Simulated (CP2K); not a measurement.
**MnRh under changes of volume**

One of the cells (14.103 Å³/atom); the others are scaled copies at fixed shape and fractional positions:

```
Rh Mn
1.0
     3.04400    0.00000    0.00000
     0.00000    3.04400    0.00000
     0.00000    0.00000    3.04400
Rh Mn
1 1
Cartesian
  1.5220 1.5220 1.5220
  0.0000 0.0000 0.0000
```

- Program: CP2K 2026.2
- Functional: PBE
- Potentials or basis: POTENTIAL_UZH Rh GTH-PBE-q17; GTH_POTENTIALS Mn GTH-PBE-q15; TZVP-MOLOPT-PBE-GTH, TZVP-MOLOPT-SR-GTH basis
- Density cutoff: 6803 eV
- k mesh: 9 × 9 × 9
- Occupations: fermi-dirac, width 0.05 eV
- Spin: collinear spin, ferromagnetic start
- Starting moments: [0.6, 4.0] μB

| volume (Å³/atom) | energy over the lowest point (meV/atom) | pressure (GPa) | moment (μB per cell) |
| --- | --- | --- | --- |
| 13.257 | ? | ? | ? |
| 13.539 | 12.18 | 7.7 | 4.08 |
| 13.821 | 2.50 | 3.4 | 4.09 |
| 14.103 | 0.00 | -0.4 | 4.09 |
| 14.385 | 3.90 | -3.8 | 4.10 |
| 14.667 | 13.47 | -6.8 | 4.10 |
| 14.949 | 28.04 | -9.4 | 4.10 |

What does the run at 13.257 Å³/atom give?

Energy over the lowest point 29.86 meV/atom; pressure 12.5 GPa; moment 4.06 μB per cell.

Worked out: A Birch-Murnaghan fit of order 3 (a polynomial in V^(-2/3)) to the other rows has its minimum at 14.07 Å³/atom with B0 = V·E''(V) = 184 GPa and B' = 5.0. It gives 29.99 meV/atom at 13.257 Å³/atom, against the run's 29.86, and -dE/dV = 12.6 GPa, against 12.5. A straight line through the other rows of the moment, of slope 0.0142 μB per Å³/atom, extrapolates to 4.08 μB, against the run's 4.06.

Energies are extrapolated to zero smearing.

Caveats: the basis of atomic orbitals isn't converged, which shifts pressures, moduli and gaps.

Cost: 7 timed runs behind this (PBE single point; inputs of 2 atoms) needed 3.2 to 7.4 min of wall time each (median 4.5 min), on one thread of Intel Xeon Platinum 8488C (Sapphire Rapids). Launch command: `OMP_NUM_THREADS=1 cp2k.psmp -i mnrh_eos.inp -o mnrh_eos.out`. The hosts were shared with other jobs.
